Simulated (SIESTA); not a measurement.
Te3As2 (Kalgoorlieite) under changes of volume

One of the cells (28.453 Å³/atom); the others are scaled copies at fixed shape and fractional positions:

```
Te As
1.0
     7.17865   -2.00995    0.00000
     7.17865    2.00995    0.00000
    -0.88117    0.00000    9.85970
Te As
6 4
Direct
  0.62560 0.62560 0.96450
  0.37440 0.37440 0.03550
  0.22230 0.22230 0.66100
  0.77770 0.77770 0.33900
  0.97110 0.97110 0.71320
  0.02890 0.02890 0.28680
  0.38670 0.38670 0.55940
  0.61330 0.61330 0.44060
  0.79740 0.79740 0.85920
  0.20260 0.20260 0.14080
```

| Quantity | Value |
| --- | --- |
| Program | SIESTA 5.4.2 |
| Functional | LDA |
| Potentials or basis | PseudoDojo 0.4 standard (LDA files) |
| Basis | DZP (energy shift 0.003 Ry; two zetas on semicore shells) |
| Grid cutoff | 500 Ry |
| Energy shift | 0.003 Ry |
| k mesh | 5 × 5 × 2 |
| Occupations | fermi-dirac, width 0.05 eV |
| Spin | no spin polarisation |

```tsv
volume (Å³/atom)	energy over the lowest point (meV/atom)	pressure (GPa)	gap on the mesh (eV)	largest force (eV/Å)
26.745	23.83	4.4	0.36	1.080
27.314	10.87	2.9	0.37	0.903
27.884	?	?	?	?
28.453	0.00	0.3	0.39	0.591
29.022	1.12	-0.9	0.39	0.456
29.591	6.06	-1.9	0.40	0.337
30.160	14.46	-2.8	0.40	0.241
```

Q: What does the run at 27.884 Å³/atom give?

A: Energy over the lowest point 3.10 meV/atom; pressure 1.5 GPa; gap on the mesh 0.38 eV; largest force 0.741 eV/Å.

Worked out: A Birch-Murnaghan fit of order 3 (a polynomial in V^(-2/3)) to the other rows has its minimum at 28.58 Å³/atom with B0 = V·E''(V) = 58 GPa and B' = 4.1 at fixed shape and positions, which overstates the stiffness. It gives 3.09 meV/atom at 27.884 Å³/atom, against the run's 3.10, and -dE/dV = 1.5 GPa, against 1.5. A straight line through the other rows of the gap, of slope 0.345 eV per unit of ln V, gives 0.38 eV, against the run's 0.38.

Energies are extrapolated to zero smearing.

Caveats: spin-orbit coupling is left out, which moves the levels of the heavy elements; an odd mesh through Γ misses points on the zone boundary, where band edges often lie; the basis of atomic orbitals isn't converged, which shifts pressures, moduli and gaps; forces of over 1 eV/Å show positions far from the minimum, so gaps and moduli don't describe the material at rest (some runs).

Run times: 7 timed runs behind this (LDA single point; inputs of 10 atoms) took 2.7 to 3.2 min of wall time each (median 2.8 min), on one thread of Intel Xeon 6975P-C (Granite Rapids). Launch command of the longest: `siesta < Te3As2.fdf > Te3As2.out 2>&1`. The hosts were shared with other jobs.
